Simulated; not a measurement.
## GaN: the effect of functional

Crystal: GaN.

```
Ga N
1.0
     0.00000    2.10638    2.10638
     2.10638    0.00000    2.10638
     2.10638    2.10638    0.00000
Ga N
1 1
Direct
  0.00000 0.00000 0.00000
  0.50000 0.50000 0.50000
```

Measurements of this composition are mostly on another form, of space group No. 186.

The cell isn't the ideal one: volume scaled by 0.96.

Alike in all runs:

- Program: an electronic-structure code
- Task: single point
- Potentials or basis: all-electron LAPW, scalar-relativistic
- Cutoff: 358 eV (chosen from the basis error)
- Basis error allowed: 0.001 eV/atom
- k mesh: 11 × 11 × 11
- Occupations: fermi-dirac, width 0.05 eV
- Spin: no spin polarisation

```csv
functional,gap on the mesh (eV),pressure (GPa)
LDA,0.59,-5.2
PBEsol,0.72,1.2
r2SCAN,?,?
```

Q: What does the run with functional r2SCAN give?

A: gap on the mesh 1.34 eV; pressure 0.9 GPa.

Caveats: an odd mesh through Γ misses points on the zone boundary, where band edges often lie.

Wall-clock times with 2 atoms in the input: LDA single point, 11 s; PBEsol single point, 11 s; r2SCAN single point, 13 s. They ran on one thread of Arm Neoverse V1. The times give a sense of scale, and aren't a controlled comparison. The hosts were shared, so the times are rough. The program was a development build.
